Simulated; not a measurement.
The cell is Mg3Si2O9H4 (P31m) from a database structure; cell and atoms were relaxed with r2SCAN+rVV10. It is trigonal, P31m (No. 157); conventional cell a = 5.302 Å, c = 7.216 Å, 9.76 Å³ an atom. Around Mg lie 6 O at 2.01–2.13 Å; around Si lie 4 O at 1.59–1.65 Å; around H lie 1 O at 0.96 Å; around O lie 1 H at 0.96 Å and 3 Mg at 2.09 Å; around O lie 1 Si at 1.59 Å and 3 Mg at 2.13 Å; around O lie 2 Si at 1.65 Å; around O lie 1 H at 0.96 Å and 3 Mg at 2.01–2.02 Å.

The questions ask for values computed with an electronic-structure code on this geometry. The values are computed, spin-unpolarised, and not measurements.

Question: Is there a gap with r2SCAN, and of what kind?

Answer: With r2SCAN the valence top lies at A and the conduction bottom at Γ, 5.09 eV higher; the smallest vertical gap, at Γ, is 5.10 eV. Least and direct gap differ so little that the kind isn't settled.

Question: What does HSE06 give for the gap (6×6×2 mesh)?

Answer: With HSE06 the valence top lies at Γ–A (0.96 of the way from Γ) and the conduction bottom at Γ, 6.280 eV higher; the smallest vertical gap, at Γ, is 6.283 eV. Least and direct gap differ so little that the kind isn't settled. The gap differs by +1.19 eV from r2SCAN's.

Question: How does the gap change from r2SCAN to PBE0 (6×6×2)?

Answer: With PBE0 the valence top lies at A and the conduction bottom at Γ, 7.03 eV higher; the smallest vertical gap, at Γ, is 7.04 eV. Least and direct gap differ so little that the kind isn't settled. The gap differs by +1.94 eV from r2SCAN's.

Where an edge lies off the special points, it is a point of the mesh or the k point where a search put PBE's edge or least direct gap, reused for the other functionals, whose own edges may lie a little apart.

The meshes of the hybrids are coarse, so their gaps aren't converged to the digits shown.

PBE's own run along the path (4.47 eV) came before the search for the edges and missed one, so it isn't listed.

Timing: 6 timed runs behind this (inputs of 18 atoms) took 7.5 to 84 s of wall time each (median 19 s), on one NVIDIA H100 GPU, with 2 threads of AMD EPYC 7R13 (Zen 3). Of these: PBE band structure, 7.5 s; r2SCAN single point, 8.6 s; r2SCAN+rVV10 relaxation, 21 s; HSE06 single point, 80 s; PBE0 single point, 84 s. This isn't a like-for-like benchmark. The hosts were shared, so the times are rough. The program was a development build.
